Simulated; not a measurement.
**Sr2CdPt2**

```
Sr Cd Pt
1.0
    -2.27980    2.96755    4.59370
     2.27980   -2.96755    4.59370
     2.27980    2.96755   -4.59370
Sr Cd Pt
2 1 2
Direct
  0.69995 0.19995 0.50000
  0.30005 0.80005 0.50000
  0.00000 0.00000 0.00000
  0.73034 0.50000 0.23034
  0.26966 0.50000 0.76966
```

Atoms are numbered in the order listed.

The cell is a measured one (Crystallography Open Database entry 2241454); the temperature and pressure of the measurement aren't taken into account, and nothing was relaxed.

No spin–orbit coupling, which matters for the heavy atoms here.

Methods: DFT, PBE, all-electron LAPW, scalar-relativistic; DFT, PBE, PAW with the program's default frozen-core files, scalar-relativistic.

For LAPW: a Γ-centred 6×8×9 k mesh, Fermi–Dirac smearing of 0.08 eV, basis error target 1 meV/atom, no spin polarisation; this mesh doesn't keep the crystal's whole symmetry, which leaves small spurious terms. PAW takes a cutoff of 420 eV at this cell. The runs share mesh, smearing and spin set-up. Values come from LAPW unless marked.

```
Pressure at this cell                                                                                                  : 1.66 GPa
Band gap                                                                                                               : none: bands cross the Fermi level, a metal
Stress xx, yy, zz (compression positive)                                                                               : 1.95, 1.85, 1.18 GPa
Largest force                                                                                                          : 0.111 eV/Å on Pt4
Density of states at the Fermi level (0.2 eV bin)                                                                      : 2.62 states/eV per cell
Löwdin charges (with 1.12 e of the cell spilling out of the atomic basis, so their sizes and signs hang on that basis) : Sr1 1.08, Cd3 0.61, Pt4 -0.83 e
Bader charges (from the PAW run)                                                                                       : Sr1 +1.28, Cd3 -0.06, Pt4 -1.25 e
Volume per atom                                                                                                        : 24.86 Å³
```

Of two timed runs behind this (inputs of 5 atoms), the shorter needed 65 s of wall time and the longer 6.1 min, on 2 threads (processor not recorded). The program was a development build.
